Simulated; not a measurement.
**ZrH: distorted cells**

Method: DFT PBE, scalar-relativistic, plane waves, PAW.

Plane waves to 420 eV, a k mesh through Γ of 14×14×8 on the computed 4-atom cell and Gaussian smearing (0.10 eV); no spin polarisation.

Reference cell:

```yaml
crystal:
  lattice:
    - [3.24279, 0.00000, 0.00000]
    - [0.00000, 3.24279, 0.00000]
    - [0.00000, 0.00000, 4.94800]
  atoms:
    - { symbol: Zr, position: [0.00000, 0.50000, 0.00000] }
    - { symbol: Zr, position: [0.50000, 0.00000, 0.50000] }
    - { symbol: H, position: [0.00000, 0.00000, 0.75000] }
    - { symbol: H, position: [0.00000, 0.00000, 0.25000] }
```

Each variant moves atoms of this cell by the vectors given, if any (Å), and then applies a symmetric strain (tensor components, Cartesian axes). The reference cell isn't relaxed at this level. Energies are per atom at zero smearing, counted from the lowest variant. Pressure is positive in compression.

1. strain (xx yy zz yz xz xy, %) 1.70 1.70 7.70 0.00 0.00 0.00
2. strain (xx yy zz yz xz xy, %) 6.70 6.70 0.70 0.00 0.00 0.00
3. strain (xx yy zz yz xz xy, %) -4.29 -4.29 4.71 0.00 0.00 0.00
4. strain (xx yy zz yz xz xy, %) 2.05 2.05 -3.95 0.00 0.00 0.00

```tsv
result	ΔE (meV/atom)	P (GPa)
A	9.4	5.53
B	0.0	1.41
C	38.4	-9.80
D	66.8	-11.31
```

(1) Which variant gave which result?

Answers

(1) A is 3, B is 4, C is 1, D is 2. The pressure falls as the cell grows: from the smallest volume to the largest the variants are 3, 4, 1, 2.

Cost: 4 timed runs behind this (PBE single point; inputs of 4 atoms) took 7.9 to 9.1 s of wall time each, on one thread (processor not recorded). Launch command: `dft run input.yaml --threads 1 --pin off --max-ram 1331MiB --backend cpu --events-out ev --progress --plain --runs-dir out`. The program was a development build.
